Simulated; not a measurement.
# TiPt: one input, then a changed one

The cell is COD entry 1523470, as deposited and not checked against the literature; nothing was relaxed. The listed cell was then made from it by scaling, straining or moving an atom.

First run: DFT, PBE, all-electron LAPW, scalar-relativistic.

Command: `dft run input.yaml --threads 1 --pin off --max-ram 2048MiB --backend cpu --events-out ev --progress --plain --runs-dir out` The run took 55 s on 1 thread of Intel(R) Xeon(R) Platinum 8375C CPU @ 2.90GHz (Ice Lake) (shared host).

```yaml
crystal:
  lattice:
    - [3.192, 0.06384, 0.0]
    - [0.06384, 3.192, 0.0]
    - [0.0, 0.0, 3.192]
  atoms:
    - { symbol: Ti, position: [0.5, 0.5, 0.5] }
    - { symbol: Pt, position: [0.0, 0.0, 0.0] }
kpoints:
  mp_grid: { grid: [10, 10, 10] }
scf:
  occupations: { method: fermi_dirac, width: 0.05 }
hamiltonian:
  xc: pbe
  pseudopotentials: { kind: all_electron, lapw: { basis_error: 0.0005 } }
output:
  forces: true
  stress: true
  eigenvalues: true
```

Result: converged; pressure -1.73 GPa; no gap on the k mesh; 10 SCF iterations.

No spin–orbit coupling, which matters for the heavy atoms here.

A second run of a changed input logged this at its end:

```
Error: YAML parse error: error: line 22 column 19: expected string scalar
  --> <input>:22:19
   |
20 |   eigenvalues: true
21 | magnetization:
22 |   spin_polarized: [1, 2]
   |                   ^ expected string scalar
```

**Question.** What was wrong with the input?

**Answer.** A value of the wrong type, by this change (others could give a like log):
```diff
@@ -11,4 +11,5 @@
 scf:
   occupations: { method: fermi_dirac, width: 0.05 }
+  max_iter: 80
 hamiltonian:
   xc: pbe
@@ -18,3 +19,5 @@
   stress: true
   eigenvalues: true
+magnetization:
+  spin_polarized: [1, 2]
```
